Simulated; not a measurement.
ScPd: moving Sc off its site

ScPd, Pm-3m, a = 3.283 Å (as given, not relaxed at this level: 1.2 GPa). The structure is a COD entry; whether it is the stable form wasn't checked. The program: r2SCAN, PAW, 500 eV, Γ-centred 14×14×14 mesh on 2 atoms, Gaussian smearing 0.15 eV; no spin polarisation.

```
Sc Pd
1.0
     3.28300    0.00000    0.00000
     0.00000    3.28300    0.00000
     0.00000    0.00000    3.28300
Sc Pd
1 1
Cartesian
  1.6415 1.6415 1.6415
  0.0000 0.0000 0.0000
```

Atom 1 (Sc) moves by x along the unit vector (-0.577, -0.577, -0.577), with its periodic images; all else is held. y is the free energy of the cell over the start, F the force along the path summed over the moved atoms. Symmetry makes y even in x.

```tsv
x (Å)	y (meV)	F (eV/Å)
-0.5000	505.6	2.47
-0.2500	?	?
0.0000	0.0	0.00
0.0625	6.3	-0.20
0.1250	25.3	-0.41
0.1875	58.1	-0.64
0.3125	171.6	-1.20
0.3750	257.4	-1.55
0.4375	367.3	-1.97
```

**Question.** Fit y = c2 x² + c4 x⁴ to the energies of the other rows, give the force constant, and predict energy and force of the missing row.

**Answer.** Least squares on the rows shown. y = 1585.8 x² + 1744.8 x⁴. The force constant is 2 c2 = 3.17 eV/Å² (for all images moving together, not for a lone atom). With two atoms in a cubic cell this is the optical mode at Γ (in a metal it hangs on mesh and smearing): ω = 521.5 √(2 c2/μ) = 165 cm⁻¹ for μ = 31.60 u. The force −dy/dx at the missing row is 0.90 eV/Å (computed 0.90). At x = -0.2500 the fit asked for gives 105.9 meV. The run gave 106.1 meV, so the fit is 0.2 meV too low, within twice the rms miss on the fitted rows (0.1 meV).

Timing: 9 of the runs behind this (r2SCAN single point; inputs of 2 atoms) took 8.9 to 73 s of wall time each (median 55 s), on one thread of Arm Neoverse N1 or Arm Neoverse V1. Launch command: `dft run input.yaml --threads 1 --pin off --max-ram 2560MiB --backend cpu --events-out ev --progress --plain --runs-dir out`. The hosts were shared, so the times are rough. The program was a development build.
